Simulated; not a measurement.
**Time and memory for LaF₃**

```yaml
crystal:
  lattice:
    - [7.19, 0.0, 0.0]
    - [-3.595, 6.2267226532, 0.0]
    - [0.0, 0.0, 7.367]
  atoms:
    - { symbol: La, position: [0.6587, 0.0, 0.25] }
    - { symbol: La, position: [0.0, 0.6587, 0.25] }
    - { symbol: La, position: [0.3413, 0.3413, 0.25] }
    - { symbol: La, position: [0.3413, 0.0, 0.75] }
    - { symbol: La, position: [0.0, 0.3413, 0.75] }
    - { symbol: La, position: [0.6587, 0.6587, 0.75] }
    - { symbol: F, position: [0.3758, 0.0623, 0.0813] }
    - { symbol: F, position: [0.9377, 0.3135, 0.0813] }
    - { symbol: F, position: [0.6865, 0.6242, 0.0813] }
    - { symbol: F, position: [0.0623, 0.3758, 0.4187] }
    - { symbol: F, position: [0.3135, 0.9377, 0.4187] }
    - { symbol: F, position: [0.6242, 0.6865, 0.4187] }
    - { symbol: F, position: [0.6242, 0.9377, 0.9187] }
    - { symbol: F, position: [0.0623, 0.6865, 0.9187] }
    - { symbol: F, position: [0.3135, 0.3758, 0.9187] }
    - { symbol: F, position: [0.9377, 0.6242, 0.5813] }
    - { symbol: F, position: [0.6865, 0.0623, 0.5813] }
    - { symbol: F, position: [0.3758, 0.3135, 0.5813] }
    - { symbol: F, position: [0.3333333333, 0.6666666667, 0.1825] }
    - { symbol: F, position: [0.6666666667, 0.3333333333, 0.3175] }
    - { symbol: F, position: [0.6666666667, 0.3333333333, 0.8175] }
    - { symbol: F, position: [0.3333333333, 0.6666666667, 0.6825] }
    - { symbol: F, position: [0.0, 0.0, 0.25] }
    - { symbol: F, position: [0.0, 0.0, 0.75] }
kpoints:
  mp_grid: { grid: [3, 3, 3] }
scf:
  occupations: { method: fermi_dirac, width: 0.02 }
hamiltonian:
  xc: pbe
  pseudopotentials: { kind: paw }
output:
  forces: true
  stress: true
  populations: true
  efg: { quadrupole_moments_barn: { La: 0.206 }, contact_densities: true }
relax:
  f_tol: 0.02
  max_steps: 60
```

```sh
dft run input.yaml --threads 1 --pin off --max-ram 3072MiB --backend cpu --events-out ev --progress --plain --runs-dir out
```

It runs on 1 thread of Intel Xeon Platinum 8259CL CPU @ 2.50GHz (Skylake/Cascade Lake) (x86_64; 32 cores open to the job, memory cap 3.0 GiB, no GPU), a shared host with a load of 0.6 a core.

Task: Estimate the wall time and the peak memory.

Result: About 81 s of wall time (81 s of CPU time) and 0.8 GiB. The run holds 192 valence electrons in 120 bands, about 6373 plane waves a k-point and 7 irreducible k-points, and took 26 SCF iterations, over 4 ionic steps. Times on a shared host vary by tens of per cent.
